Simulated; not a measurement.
**LuPO4, one structure, two calculations**

Cell: an entry of the Crystallography Open Database (COD) (listed for 1073 K), ions relaxed with PBE at fixed cell.

Space group I4_1/amd:1 (No. 141); a = 6.8214, c = 5.9893 Å.

| site | Wyckoff | site symmetry | x | y | z |
| --- | --- | --- | --- | --- | --- |
| Lu | 4a | -4m2 | 0.0000 | 0.5000 | 0.2500 |
| P | 4b | -4m2 | 0.0000 | 0.0000 | 0.5000 |
| O | 16h | .m. | 0.0000 | 0.1770 | 0.3372 |

One atom of each set is listed; the run and its k-mesh use a cell of 12 atoms with edges of 5.68, 5.68, 5.68 Å.

First run. Computed with an electronic-structure code: DFT, PBE, plane waves and PAW, scalar-relativistic, 420 eV cutoff, Γ-centred 5×5×5 k-points, Fermi–Dirac smearing 0.02 eV.

```
site  V_zz (10²¹ V/m²)     η
  Lu             -3.73  0.00
   P             -0.64  0.00
   O              9.33  0.21
```

Second run. The same atoms and settings, except that the functional is r2SCAN and the cutoff is 500 eV.

**Question.** Given the first result, estimate the second.

**Answer.** 

| site | V_zz | η | change of V_zz |
| --- | --- | --- | --- |
| Lu | -3.12 | 0.00 | +0.61 |
| P | -0.83 | 0.00 | -0.19 |
| O | 9.50 | 0.18 | +0.17 |

The largest change of V_zz is on Lu, from -3.73 to -3.12. In per cent, |V_zz| changes by -16 on Lu, +30 on P, +2 on O (all sites that start above 0.5).

Without spin–orbit coupling the gradients at and beside Lu can be off by some per cent, at some sites by more.
For the second run: The largest force is 0.5 eV/Å, so the atoms aren't at the calculated equilibrium and relaxing them would move these values.

Cost: of two timed runs behind this (inputs of 12 atoms), the shorter took 31 s of wall time and the longer 62 s, on one thread of Arm Neoverse V2. Launch command: `dft run input.yaml --threads 1 --pin off --max-ram 2560MiB --backend cpu --events-out ev --progress --plain --runs-dir out`. The hosts were shared, so the times are rough. The program was a development build.
